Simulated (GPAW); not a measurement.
Runs of GPAW 26.7.0 on Cu. Symmetry: P6_3/mmc, No. 194, hexagonal system. The conventional cell has a = 2.534 Å, b = 2.534 Å, c = 4.113 Å, α = 90.00°, β = 90.00°, γ = 120.00°. Cu (site symmetry -6m2) is surrounded by 12 Cu at 2.52 to 2.53 Å. This isn't the form of Cu at room conditions, which is fcc.

```csv
task,level,potentials or basis,cell,k mesh,cutoff (eV),optimizer,fmax,max steps,convergence,band path,gap on the mesh (eV),pressure (GPa),V0 of scaled cells (Å³/atom),relaxed volume (Å³/atom),B0 (GPa)
equation of state,PBEsol,"PAW data sets generated in the run's folder for this functional, pw",as given,12 × 12 × 7,600,-,-,-,-,-,-,-,11.49,-,161
relaxation of cell and atoms,PBEsol,"PAW data sets generated in the run's folder for this functional, pw",relaxed,10 × 10 × 6,600,BFGS,0.02 eV/Å,60,density=1e-05 forces=0.0001,-,none,0.0,-,(d),-
relaxation of cell and atoms,PBEsol+D3,"PAW data sets generated in the run's folder for this functional, pw",relaxed,10 × 10 × 6,600,BFGS,0.02 eV/Å,60,density=1e-05 forces=0.0001,-,none,0.0,-,(a),-
relaxation of cell and atoms,PBEsol+D4,"PAW data sets generated in the run's folder for this functional, pw",relaxed,10 × 10 × 6,600,BFGS,0.02 eV/Å,60,density=1e-05 forces=0.0001,-,none,0.1,-,11.19,-
relaxation of cell and atoms,PBEsol+D3(BJ)+ATM,"PAW data sets generated in the run's folder for this functional, pw",relaxed,10 × 10 × 6,600,BFGS,0.02 eV/Å,60,density=1e-05 forces=0.0001,-,none,0.2,-,11.10,-
band structure,LDA,"the program's PAW data sets (release 1.2.1) made for this functional, pw",as given,10 × 10 × 5,600,-,-,-,-,"GMKGALHA,LM,KH",-,-6.4,-,-,-
relaxation of cell and atoms,PBEsol+D3(BJ),"PAW data sets generated in the run's folder for this functional, pw",relaxed,10 × 10 × 6,600,BFGS,0.02 eV/Å,60,density=1e-05 forces=0.0001,-,none,0.0,-,10.97,-
band structure,PBEsol,"PAW data sets generated in the run's folder for this functional, pw",as given,10 × 10 × 5,600,-,-,-,-,"GMKGALHA,LM,KH",-,(c),-,-,-
single point,PBEsol,"PAW data sets generated in the run's folder for this functional, pw",as given,12 × 12 × 7,600,-,-,-,-,-,none,0.6,-,-,-
optical spectrum,LDA,"the program's PAW data sets (release 1.2.1) made for this functional, pw",as given,10 × 10 × 5,500,-,-,-,-,-,none,-,-,-,-
equation of state,LDA,"the program's PAW data sets (release 1.2.1) made for this functional, pw",as given,10 × 10 × 5,600,-,-,-,-,-,-,-,11.02,-,(b)
```

Alike in all rows: no spin polarisation; smearing fermi-dirac 0.05 eV.

Estimate the missing entries.

(a) 11.00; (b) 182; (c) 0.8; (d) 11.48.

Caveats: the real-space grid changes only in steps as the cell moves (some runs); pairwise dispersion overbinds metals, which lowers pressure and volume (some runs); the cell was scaled at fixed shape and fractional positions, which overstates the stiffness of a crystal with free parameters, most of all of layers and chains (some runs); the intraband term hangs on this k mesh (some runs); the long-wavelength limit can be off by several per cent where d states take part (some runs).

A k mesh can miss the band edges.

A gap of «none» marks a metal or a gap under the smearing width.

Not every run made on this cell is shown here.

Cost: 11 timed runs behind this (inputs of 2 atoms) took 36 s to 4.9 min of wall time each (median 56 s), on one thread of various Arm Neoverse and Intel Xeon processors. For example: LDA band structure, 36 s; PBEsol single point, 45 s; PBEsol cell relaxation, 48 s; PBEsol+D3 cell relaxation, 66 s; PBEsol+D3(BJ) cell relaxation, 66 s; PBEsol equation of state, 4.2 min. This isn't a like-for-like benchmark. The hosts were shared, so the times are rough.
